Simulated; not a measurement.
# CuNi: the effect of functional

The system is CuNi.

```
CELL_PARAMETERS angstrom
1.23899 0.71533 4.07152
-1.23899 0.71533 4.07152
0.00000 -1.43066 4.07152
ATOMIC_POSITIONS crystal
Cu 0.00000 0.00000 0.00000
Ni 0.50000 0.50000 0.50000
```

The cell comes from a database or a generator and needn't be the stable form of this composition.

Alike in all runs:

```yaml
Program: an electronic-structure code
Task: band structure
Potentials_or_basis: all-electron LAPW, scalar-relativistic
Cutoff: 317 eV (chosen from the basis error)
Basis_error_allowed: 0.001 eV/atom
k_mesh: 12 × 12 × 12
Occupations: fermi-dirac, width 0.05 eV
Spin: collinear spin, ferromagnetic start
Starting_moments: "[0.6, 1.0] μB"
```

Question: One run gave: pressure -8.6 GPa. Which functional did it use?
A. PBEsol
B. PBE
C. LDA

Answer: C.

```tsv
functional	pressure (GPa)
PBE	8.4
LDA	-8.6
PBEsol	-1.3
```

Caveats: the starting moments weren't kept.

Wall time of the runs with 2 atoms in the input: LDA band structure, 88 s; PBE band structure, 92 s; PBEsol band structure, 1.8 min. They ran on 2 threads of Intel Xeon at 2.7 GHz. Each time covers all that its run computed. The hosts were shared with other jobs. The program was a development build.
